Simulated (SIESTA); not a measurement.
The system is GeSe2.

```
CELL_PARAMETERS angstrom
-2.96832 2.96832 4.78565
2.96832 -2.96832 4.78565
2.96832 2.96832 -4.78565
ATOMIC_POSITIONS crystal
Se 0.11296 0.12500 0.48796
Se 0.87500 0.36296 0.98796
Se 0.37500 0.88704 0.01204
Se 0.63704 0.62500 0.51204
Ge 0.00000 0.00000 0.00000
Ge 0.75000 0.25000 0.50000
```

The cell comes from a database or a generator and needn't be the stable form of this composition.

Base run:

| Quantity | Value |
| --- | --- |
| Program | SIESTA 5.4.2 |
| Functional | PBEsol |
| Potentials or basis | PseudoDojo 0.4 standard (PBEsol files) |
| Basis | DZP (energy shift 0.003 Ry; two zetas on semicore shells) |
| Grid cutoff | 800 Ry |
| Energy shift | 0.003 Ry |
| k mesh | 6 × 6 × 6 |
| Occupations | fermi-dirac, width 0.05 eV |
| Spin | no spin polarisation |

Its results: band gap on the k mesh 1.64 eV, indirect (least direct gap 1.70 eV); pressure 1.4 GPa; largest force 0.658 eV/Å.

Q: The run is repeated on the same cell with these changes: functional from PBEsol to LDA; potentials or basis from PseudoDojo 0.4 standard (PBEsol files) to PseudoDojo 0.4 standard (LDA files). What comes out?

A: Band gap on the k mesh 1.55 eV, indirect (least direct gap 1.58 eV); pressure 0.0 GPa; largest force 0.540 eV/Å.

Caveats: the basis of atomic orbitals isn't converged, which shifts pressures, moduli and gaps.

Wall-clock times with 6 atoms in the input: LDA band structure, 1.8 min; PBEsol band structure, 2 min. They ran on one thread of Arm Neoverse V1. Launch command: `siesta GeSe2.fdf > GeSe2.out 2>&1`. Each time covers all that its run computed. The hosts were shared, so the times are rough.
